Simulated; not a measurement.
Run this with the program's Python interface and show what comes out.

The script, `walk_zrpbo3.py`:
```python
# -*- coding: utf-8 -*-
"""A displacement scan in ZrPbO3 with warm starts."""

import dft as az
from ase import Atoms
import numpy as np

atoms = Atoms(
    ["Zr", "Pb", "O", "O", "O"],
    scaled_positions=[
        (0.0, 0.0, 0.0),
        (0.5, 0.5, 0.5),
        (0.5, 0.0, 0.0),
        (0.0, 0.0, 0.5),
        (0.0, 0.5, 0.0),
    ],
    cell=[
        (4.208933, 0.0, 0.0),
        (0.0, 4.208933, 0.0),
        (0.0, 0.0, 4.208933),
    ],
    pbc=True,
)
cell = az.Crystal.from_ase(atoms)

start = np.array(cell.resolved().sites[0].position)
previous, rows = None, []
for step in range(4):
    target = start + step * 0.01 * np.eye(3)[2]
    calc = (
        cell.move(0, to=target).calculation()
        .basis(550)
        .kpoints(density=2.2)
        .occupations("fixed")
        .functional("r2scan")
        .pseudopotentials("paw")
        .forces()
    )
    session = calc.session()
    if previous is not None:
        session.seed_next_step(previous)
    previous = session.plan(retain="wavefunctions").execute()
    summary = previous.report
    shift = float(np.linalg.norm((target - start) @ np.array(summary["lattice"]["cell_ang"])))
    rows.append((step, shift, summary["lagrangian_ev"], float(np.linalg.norm(summary["forces_ev_ang"][0])), summary["n_iterations"], summary["n_symmetry_ops"]))
rows = [(row[0], row[1], 1000 * (row[2] - rows[0][2]), *row[3:]) for row in rows]
for row in rows:
    print("; ".join(f"{name} = {round(v, 4) if isinstance(v, float) else v}" for name, v in zip(["step", "moved A", "dE meV", "force on it eV/A", "iterations", "symmetry operations"], row)))
```

Running `python walk_zrpbo3.py` prints:
```text
step = 0; moved A = 0.0; dE meV = 0.0; force on it eV/A = 0.0; iterations = 7; symmetry operations = 48
step = 1; moved A = 0.0421; dE meV = 6.5037; force on it eV/A = 0.314; iterations = 6; symmetry operations = 8
step = 2; moved A = 0.0842; dE meV = 27.3099; force on it eV/A = 0.6892; iterations = 7; symmetry operations = 8
step = 3; moved A = 0.1263; dE meV = 66.1592; force on it eV/A = 1.1798; iterations = 7; symmetry operations = 8
```

Notes:
- Spin is left out of this run.
- Spin-orbit coupling, which matters for elements this heavy, is left out.
- This cell is a computed structure, which may not be the phase found in nature.
- The first step keeps the crystal's symmetry; the moved atom lowers it.
- Finished in 15 s on 1 thread of AMD EPYC 9R45 96-Core Processor (Zen 5), on a shared host, peak memory 0.65 GiB.

(A comment or docstring line of the script was reworded after the run, the code is as it ran; lines on the test bed's own set-up are left out of the output.)
